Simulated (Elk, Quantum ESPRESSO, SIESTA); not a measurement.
## BN: 3 runs at one level of theory

```
CELL_PARAMETERS angstrom
0.00000 1.81300 1.81300
1.81300 0.00000 1.81300
1.81300 1.81300 0.00000
ATOMIC_POSITIONS crystal
N 0.25000 0.25000 0.25000
B 0.00000 0.00000 0.00000
```

The cell is a database's computed one, not the measured one.

Alike in all runs: task equation of state; functional LDA; k mesh 13 × 13 × 13; occupations fermi-dirac, width 0.05 eV; no spin polarisation; no spin-orbit coupling. LDA stands for any of its common fits.

| program and potentials | plane-wave cutoff (eV) | notes | equilibrium volume (Å³/atom) | bulk modulus (GPa) |
| --- | --- | --- | --- | --- |
| SIESTA, files PseudoDojo sr-lda-0.4.1-standard, DZP (energy shift 0.003 Ry) | - | atomic basis | 5.79 | 406.0 |
| Elk, all-electron APW+lo, large basis | - | - | ? | ? |
| Quantum ESPRESSO, PseudoDojo 0.4.1 SR LDA standard | 1143 | - | 5.74 | 400.5 |

**Question.** Estimate from the other rows what the run with Elk, all-electron APW+lo, large basis gave.

**Answer.** Equilibrium volume 5.74 Å³/atom; bulk modulus 402.7 GPa. The other rows, which needn't bracket it: equilibrium volume 5.74 to 5.79; bulk modulus 400.5 to 406.0.

The version of Quantum ESPRESSO was 7.5.
